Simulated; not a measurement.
## CuPd (Skaergaardite): the effect of functional

The system is CuPd (Skaergaardite).

```
CELL_PARAMETERS angstrom
2.94762 0.00000 0.00000
0.00000 2.94762 0.00000
0.00000 0.00000 2.94762
ATOMIC_POSITIONS crystal
Pd 0.50000 0.50000 0.50000
Cu 0.00000 0.00000 0.00000
```

The cell isn't the ideal one: volume scaled by 0.96.

Alike in all runs:

| Property | Result |
| --- | --- |
| Program | unnamed code |
| Task | single point |
| Potentials or basis | built-in PAW |
| k mesh | 9 × 9 × 9 |
| Occupations | fermi-dirac, width 0.05 eV |
| Spin | no spin polarisation |

```tsv
functional	cutoff	pressure (GPa)
LDA	420 eV (not typed: the program's choice for these potentials)	-3.5
PBEsol	420 eV (not typed: the program's choice for these potentials)	2.8
r2SCAN	500 eV (not typed: the program's choice for these potentials)	?
```

**Question.** What does the run with functional r2SCAN give?

**Answer.** Pressure 6.2 GPa.

Caveats: the PAW data sets come from PBE, with cores solved anew for the run's functional, which leaves a small shift of forces and pressure.

Wall-clock times with 2 atoms in the input: PBEsol single point, 3 s; LDA single point, 4.1 s; r2SCAN single point, 7.6 s. They ran on 2 threads of Intel Xeon at 2.5 GHz (Skylake/Cascade Lake). This isn't a like-for-like benchmark. The hosts were shared, so the times are rough. The program was a development build.
